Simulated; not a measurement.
A 3-atom cell of CaO2 (I4/mmm) from a materials database at its r2SCAN geometry, run at 4 levels of theory. Spin-unpolarised throughout; all numbers are computed.

The LDA input:
```yaml
crystal:
  lattice:
    - [-1.6342331397, 1.6342331397, 3.3668829374]
    - [1.6342331397, -1.6342331397, 3.3668829374]
    - [1.6342331397, 1.6342331397, -3.3668829374]
  atoms:
    - { symbol: Ca, position: [0.5, 0.5, 0.0] }
    - { symbol: O, position: [0.8889942305, 0.8889942305, 0.0] }
    - { symbol: O, position: [0.1110057695, 0.1110057695, 0.0] }
kpoints:
  mp_grid: { grid: [10, 10, 10] }
  band_path:
    path:
      - [0.0, 0.0, 0.0]
      - [0.0, 0.0, 0.5]
      - [0.25, 0.25, 0.25]
      - [0.0, 0.5, 0.0]
      - [0.5, 0.5, -0.5]
      - [0.3088995533, 0.6911004467, -0.3088995533]
      - [-0.3088995533, 0.3088995533, 0.3088995533]
      - [-0.1177991067, 0.1177991067, 0.5]
      - [0.5, 0.5, -0.1177991067]
      - [0.390625, -0.390625, 0.390625]
      - [0.338542, 0.338542, -0.338542]
    npoints: 1
hamiltonian:
  xc: lda
scf:
  occupations: { method: fixed }
  n_extra_bands: 4
output:
  forces: true
  stress: true
  eigenvalues: true
```

Main results, then, where recorded, the levels near the gap in eV from the Fermi energy (columns number the bands from 0), one row a point of the path (Γ, X, P, N, M, S, S₀, R, G, M–S (0.57), Γ–M (0.68)):
```
Crystal: 3 atoms, lattice volume = 35.968 Å³
Symmetry: 16 space group operations
Space group: I4/mmm (ITA 139)
```
```
Basis set: ecut = 420 eV, 719 PW (Γ)
Bands: 15, of which v1, the nominal top of the filled ones, is band 11 counted from 1 (10 counted from 0)
k-points: 102 of 1000
Free energy (F): -2884.024428 eV
Fermi energy:    7.661971 eV
--- Forces (eV/Å), atoms counted from 1 ---
  atom   1  Ca      0.00000      0.00000      0.00000
  atom   2  O       0.00000      0.00000      0.48388
  atom   3  O       0.00000      0.00000    -0.48388
--- Stress (GPa, compression-positive) ---
       -6.446789       0.000000       0.000000
        0.000000      -6.446789       0.000000
        0.000000       0.000000      -7.271545
  P = ⅓ Tr σ = -6.7217 GPa (-67.217 kbar)
```
```tsv
band_7	band_8	band_9	band_10	band_11	band_12	band_13
-3.489	-3.489	-1.147	-1.147	3.472	4.527	5.547
-4.774	-3.934	-2.749	-0.749	4.054	7.112	7.344
-4.496	-4.496	-1.641	-1.641	3.281	7.113	7.557
-5.501	-4.526	-0.934	-0.221	3.061	5.642	6.404
-3.929	-3.929	-0.021	-0.021	2.874	3.000	6.113
-4.887	-4.487	-0.897	-0.068	3.818	5.747	5.893
-4.887	-4.487	-0.897	-0.068	3.818	5.747	5.893
-4.718	-4.308	-2.265	-0.654	3.956	7.158	7.216
-4.718	-4.308	-2.265	-0.654	3.956	7.158	7.216
-4.496	-4.208	-0.408	0.001	3.349	4.058	6.594
-3.850	-3.850	-0.265	-0.265	2.812	3.001	5.999
```

With LDA the valence top lies at M–S (0.57 of the way from M) and the conduction bottom at Γ–M (0.68 of the way from Γ), 2.81 eV higher; the smallest vertical gap, at M, is 2.89 eV.

**Question.** Another run on the same cell gave
```
Basis set: ecut = 500 eV, 917 PW (Γ)
Bands: 15, of which v1, the nominal top of the filled ones, is band 11 counted from 1 (10 counted from 0)
k-points: 102 of 1000
Free energy (F): -2959.881998 eV
Fermi energy:    7.646236 eV
--- Forces (eV/Å), atoms counted from 1 ---
  atom   1  Ca      0.00000      0.00000      0.00000
  atom   2  O       0.00000      0.00000    -0.00001
  atom   3  O       0.00000      0.00000      0.00001
--- Stress (GPa, compression-positive) ---
       -0.000135       0.000000       0.000000
        0.000000      -0.000135       0.000000
        0.000000       0.000000       0.003006
  P = ⅓ Tr σ = 0.0009 GPa (0.009 kbar)
```
```tsv
band_7	band_8	band_9	band_10	band_11	band_12	band_13
-3.591	-3.591	-1.115	-1.115	4.274	5.461	6.585
-4.864	-4.023	-2.658	-0.720	4.940	7.940	8.149
-4.574	-4.574	-1.586	-1.586	4.123	7.945	8.303
-5.505	-4.585	-0.918	-0.227	3.880	6.436	7.157
-4.038	-4.038	-0.015	-0.015	3.684	3.801	7.019
-4.833	-4.555	-0.870	-0.075	4.650	6.513	6.675
-4.833	-4.555	-0.870	-0.075	4.650	6.513	6.675
-4.805	-4.372	-2.189	-0.628	4.830	7.899	8.000
-4.805	-4.372	-2.189	-0.628	4.830	7.899	8.000
-4.501	-4.297	-0.388	0.000	4.151	4.852	7.393
-3.957	-3.957	-0.253	-0.253	3.624	3.810	6.964
```
Which level of theory and mesh gave it?

**Answer.** It is r2SCAN, on 10×10×10; the blocks that differ from the first input, but for the band path:
```yaml
hamiltonian:
  xc: r2scan
```
The r2SCAN gap is indirect, 3.62 eV (M–S (0.52 of the way from M) to Γ–M (0.68 of the way from Γ)), below the direct gap of 3.70 eV at M. The mean stress is close to zero (0.00 GPa).

**Question.** In the first input these blocks are replaced (the band path and keys that only write files left aside):
```yaml
kpoints:
  mp_grid: { grid: [8, 8, 8] }
hamiltonian:
  xc: hse06
```
What comes out?

**Answer.**
```
Basis set: ecut = 420 eV, 719 PW (Γ)
Bands: 15, of which v1, the nominal top of the filled ones, is band 11 counted from 1 (10 counted from 0)
k-points: 59 of 512
Exchange kernel: α = 0.2500, screened, ω = 0.2079 Å⁻¹, Wigner–Seitz truncation, v(0) = 1046.9054 eV·Å³, q-mesh 8×8×8
hybrid outer 1: dexx = +1.291e-2 eV, tail = 3.63e-5 eV
hybrid outer 2: dexx = +8.320e-7 eV, tail = 1.11e-8 eV, Δε = 2.69e-3 eV, ΔF = 9.01e-3 eV/Å
Free energy (F): -2952.653653 eV
Fermi energy:    6.809505 eV
--- Forces (eV/Å), atoms counted from 1 ---
  atom   1  Ca      0.00000      0.00000      0.00000
  atom   2  O       0.00000      0.00000      0.63996
  atom   3  O       0.00000      0.00000    -0.63996
--- Stress (GPa, compression-positive) ---
        0.833812       0.000000       0.000000
        0.000000       0.833812       0.000000
        0.000000       0.000000      -2.318047
  P = ⅓ Tr σ = -0.2168 GPa (-2.168 kbar)
```
```tsv
band_7	band_8	band_9	band_10	band_11	band_12	band_13
-3.706	-3.706	-1.160	-1.160	5.704	7.326	7.690
-5.059	-4.174	-2.770	-0.739	6.754	9.540	9.812
-4.756	-4.756	-1.643	-1.643	5.793	9.546	9.879
-5.352	-4.741	-0.955	-0.239	5.500	7.891	8.785
-4.179	-4.179	-0.006	-0.006	5.042	5.423	8.438
-4.719	-4.711	-0.907	-0.079	6.386	8.060	8.151
-4.719	-4.711	-0.907	-0.079	6.386	8.060	8.151
-4.994	-4.519	-2.276	-0.643	6.626	9.425	9.651
-4.994	-4.519	-2.276	-0.643	6.626	9.425	9.651
-4.445	-4.443	-0.397	0.004	5.807	6.267	8.960
-4.093	-4.093	-0.256	-0.256	5.181	5.192	8.288
```
The HSE06 gap is indirect, 5.04 eV (M–S (0.57 of the way from M) to M), below the direct gap of 5.05 eV at M. Least and direct gap differ so little that the kind isn't settled. With the atoms held, the mean pressure is -0.2 GPa (compression positive). (The program warns that its thresholds are loose for a hybrid's stress.)

DDH-PBE0. Against the first input these blocks differ (the band path and keys that only write files left aside):
```yaml
crystal:
  host: atoms
kpoints:
  mp_grid: { grid: [8, 8, 8] }
hamiltonian:
  xc:
    exchange: pbe
    correlation: pbe
    exx: { coeff: inverse_dielectric }
```

```
ε∞ on k-mesh 4×4×4 of a primitive cell: xx 3.3870, yy 3.3870, zz 3.5154; 3/Tr ε∞, of that cell with its empty space = 0.29156173285289544
Basis set: ecut = 420 eV, 719 PW (Γ)
Bands: 15, of which v1, the nominal top of the filled ones, is band 11 counted from 1 (10 counted from 0)
k-points: 59 of 512
hybrid outer 1: dexx = +2.627e-2 eV, tail = 8.10e-5 eV
hybrid outer 2: dexx = +4.677e-6 eV, tail = 4.82e-8 eV, Δε = 5.47e-3 eV, ΔF = 1.61e-2 eV/Å
hybrid outer 3: dexx = +2.036e-9 eV, tail = 6.19e-10 eV, Δε = 1.32e-4 eV, ΔF = 1.47e-4 eV/Å
Free energy (F): -2953.208031 eV
Fermi energy:    6.119286 eV
--- Forces (eV/Å), atoms counted from 1 ---
  atom   1  Ca      0.00000      0.00000      0.00000
  atom   2  O       0.00000      0.00000      0.76614
  atom   3  O       0.00000      0.00000    -0.76614
--- Stress (GPa, compression-positive) ---
        0.308037       0.000000       0.000000
        0.000000       0.308037       0.000000
        0.000000       0.000000      -3.661883
  P = ⅓ Tr σ = -1.0153 GPa (-10.153 kbar)
```
```tsv
band_7	band_8	band_9	band_10	band_11	band_12	band_13
-3.744	-3.744	-1.181	-1.181	6.951	8.701	8.894
-5.127	-4.226	-2.817	-0.750	8.106	10.874	11.149
-4.819	-4.819	-1.669	-1.669	7.101	10.881	11.194
-5.310	-4.796	-0.967	-0.242	6.788	9.165	10.095
-4.225	-4.225	-0.007	-0.007	6.266	6.703	9.706
-4.766	-4.686	-0.924	-0.079	7.709	9.344	9.434
-4.766	-4.686	-0.924	-0.079	7.709	9.344	9.434
-5.060	-4.566	-2.314	-0.653	7.970	10.726	10.985
-5.060	-4.566	-2.314	-0.653	7.970	10.726	10.985
-4.495	-4.413	-0.405	0.004	7.101	7.511	10.265
-4.138	-4.138	-0.261	-0.261	6.410	6.464	9.544
```

The DDH-PBE0 gap is indirect, 6.26 eV (M–S (0.57 of the way from M) to M), below the direct gap of 6.27 eV at M. Least and direct gap differ so little that the kind isn't settled. With the atoms held, the mean pressure is -1.0 GPa (compression positive). The stress of a hybrid is loosely converged here.

Small level splittings and stresses of the hybrids carry the error of their coarser meshes.

Totals of different functionals can't be compared.

Time and hardware: 8 timed runs behind this (inputs of 3 atoms) took 1.6 to 95 s of wall time each (median 19 s), on 2 threads of Arm Neoverse V2. For example: LDA single point, 1.6 s; PBE band structure, 1.9 s; r2SCAN single point, 3.8 s; PBE relaxation, 15 s; r2SCAN relaxation, 23 s; HSE06 single point, 81 s. Launch command: `dft run input.yaml --threads 2 --pin off --max-ram 2211MiB --backend cpu --events-out ev --progress --plain --runs-dir out`. The times give a sense of scale, and aren't a controlled comparison. The machines were shared, and the program was a development build.
